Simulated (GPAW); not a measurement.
The system is GaNi.

```
Ga Ni
1.0
     2.88600    0.00000    0.00000
     0.00000    2.88600    0.00000
     0.00000    0.00000    2.88600
Ga Ni
1 1
Direct
  0.00000 0.00000 0.00000
  0.50000 0.50000 0.50000
```

```yaml
Program: GPAW 26.7.0
Task: single point
Functional: PBE
Potentials_or_basis: GPAW PAW data sets (gpaw-data 1.2.1)
Cutoff: 600 eV
Basis: pw
k_mesh: 9 × 9 × 9
Occupations: fermi-dirac, width 0.05 eV
Spin: collinear spin, ferromagnetic start
Starting_moments: "[0.0, 1.0] μB"
```

On this cell: pressure 7.4 GPa; largest force zero by symmetry; net moment 0.00 μB per cell; band gap on the k mesh none (metal or under the smearing width).

The same run follows on a disturbed copy (atoms moved at random, drawn with an rms of 0.05 Å):

```
CELL_PARAMETERS angstrom
2.88600 0.00000 0.00000
0.00000 2.88600 0.00000
0.00000 0.00000 2.88600
ATOMIC_POSITIONS crystal
Ga 0.99218 0.00288 0.00047
Ni 0.51517 0.50223 0.50750
```

Question: What changes?

Answer: The energy (extrapolated to zero smearing) moves by +6.9 meV/atom; pressure 7.8 GPa; largest force 0.400 eV/Å; net moment 0.00 μB per cell; band gap on the k mesh none (metal or under the smearing width).

Forces on the atoms (eV/Å):
```
Ga   0.382 -0.011  0.119
Ni  -0.381  0.011 -0.119
```

Stress tensor (GPa, compression positive):
```
 7.55 -0.02  0.24
-0.02  7.90 -0.01
 0.24 -0.01  7.86
```

Caveats: the stock nickel data set gives pressures a few GPa off other programs.

Cost: of two timed runs behind this (PBE single point; inputs of 2 atoms), the shorter took 25 s of wall time and the longer 3.7 min, on one thread of Arm Neoverse V2. The hosts were shared with other jobs.
